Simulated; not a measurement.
A point defect in ZnS

All numbers below come from DFT PBE, scalar-relativistic, plane waves, PAW. Settings: 420 eV cutoff, 4×4×4 k-mesh, Gaussian smearing of 0.01 eV, collinear spin in charge 0 alone.

Host crystal, relaxed:

```xyz
2
Lattice="0.0000 2.7212 2.7212 2.7212 0.0000 2.7212 2.7212 2.7212 0.0000" Properties=species:S:1:pos:R:3 pbc="T T T"
Zn    0.0000    0.0000    0.0000
S     1.3606    1.3606    1.3606
```

Supercell of 16 atoms, rows in host cell vectors: 0 -2 2; 0 0 2; -2 0 2. Atoms relax at the host's cell, keeping the symmetry that the supercell leaves at the site. The cell is small, so energies carry finite-size errors of tenths of an eV. The host's Kohn–Sham gap is 2.02 eV. Atoms are taken from and returned to the elements' standard states. Charged cells are corrected for image charges with the computed static dielectric tensor (mean 9.4) and aligned with the host's potential at far atoms (alignment terms reach 0.23 eV; the program doubts the alignment in some charges, where it is up to 0.23 eV). No band-filling term is added, and the Fermi level counts from the host's valence band top.

Starting moments were lost in some runs.

The defect is a foreign atom on a S site at (0.250, 0.250, 0.250) of the host cell.

```json
{"charge": "+1", "E_f at the valence band top (eV)": "2.31", "over the neutral state (eV)": "0.09", "moment (μB)": "0.00", "largest move (Å)": "0.02", "atoms near the site": "4 Zn at 2.38 Å"}
{"charge": "0", "E_f at the valence band top (eV)": "2.22", "over the neutral state (eV)": "0.00", "moment (μB)": "0.00", "largest move (Å)": "0.03", "atoms near the site": "4 Zn at 2.33 Å"}
{"charge": "-1", "E_f at the valence band top (eV)": "2.93", "over the neutral state (eV)": "0.71", "moment (μB)": "0.00", "largest move (Å)": "0.08", "atoms near the site": "4 Zn at 2.27 Å"}
```

Among the charges computed the stable one is 0 at the valence band top, changing to -1 at 0.71 eV. In charge +1 the extra carrier would gain by moving to a band edge of the host, so it isn't bound in the gap. In charge +1, 0 the cell has partly filled bands: a level of the defect may be part filled, the carrier may sit in the host's bands, or levels may cross between the k points, so transitions that involve it are doubtful.

(1) Which element is it? Judge by the nearest distance in charge 0 and covalent radii.
A. I
B. Os
C. Li
D. Ir
E. P

Results:

(1) E. The nearest neighbour is Zn at 2.33 Å, and the summed covalent radii with Zn are 2.61 Å for I, 2.63 Å for Ir, 2.50 Å for Li, 2.66 Å for Os, 2.29 Å for P, so P fits best. Bonds can miss such sums by a tenth of an ångström or more.

Cost: 4 runs of about 10 core-minutes in all, on Arm Neoverse V1 (shared hosts).